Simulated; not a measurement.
## WS2 (Tungstenite): the effect of target pressure

WS2 (Tungstenite):

```
W S
1.0
     3.18000    0.00000    0.00000
    -1.59000    2.75396    0.00000
     0.00000    0.00000   12.50000
W S
2 4
Direct
  0.66667 0.33333 0.75000
  0.33333 0.66667 0.25000
  0.66667 0.33333 0.37500
  0.33333 0.66667 0.87500
  0.66667 0.33333 0.12500
  0.33333 0.66667 0.62500
```

Alike in all runs:

```yaml
Program: an electronic-structure code
Task: relaxation of cell and atoms
Functional: PBEsol
Potentials_or_basis: built-in PAW
Cutoff: "420 eV (not typed: the program's choice for these potentials)"
k_mesh: 10 × 10 × 3
Occupations: fermi-dirac, width 0.05 eV
Spin: no spin polarisation
```

Each run relaxes the cell or the atoms first.

```tsv
target pressure	relaxed volume (Å³/atom)	gap on the mesh (eV)
0 GPa	18.14	1.17
2 GPa	17.08	0.88
5 GPa	?	?
10 GPa	15.56	0.47
20 GPa	14.54	0.16
30 GPa	13.81	none
```

Task: What does the run with target pressure 5 GPa give?

Result: Relaxed volume 16.35 Å³/atom; gap on the mesh 0.69 eV.

Worked out: A parabola through the other rows of the relaxed volume, of slope -0.219 Å³/atom per GPa there, gives 16.66 Å³/atom, against the run's 16.35.

Caveats: the plane-wave basis is chosen anew once the cell has moved, so the energies of steps on either side of that aren't comparable; this functional lacks dispersion, which binds the layers, so the pressure and a relaxed spacing across them are unreliable; the PAW data sets come from PBE, with cores solved anew for the run's functional, which leaves a small shift of forces and pressure; odd divisions of the mesh miss points on the zone boundary, where band edges often lie, so the gap on the mesh can be too wide (some runs); spin-orbit coupling is left out, which moves the levels of the heavy elements (some runs); the volume moved by over 15 % (some runs).

A k mesh can miss the band edges.

A gap of «none» marks a metal or a gap under the smearing width.

Time and hardware: 6 timed runs behind this (PBEsol cell relaxation; inputs of 6 atoms) needed 33 to 67 s of wall time each (median 44 s), on 2 threads of AMD EPYC (Zen 3). Launch command: `dft run input.yaml --threads 2 --pin off --max-ram 5632MiB --backend cpu --events-out ev --progress --plain --runs-dir out`. The hosts were shared with other jobs. The program was a development build.
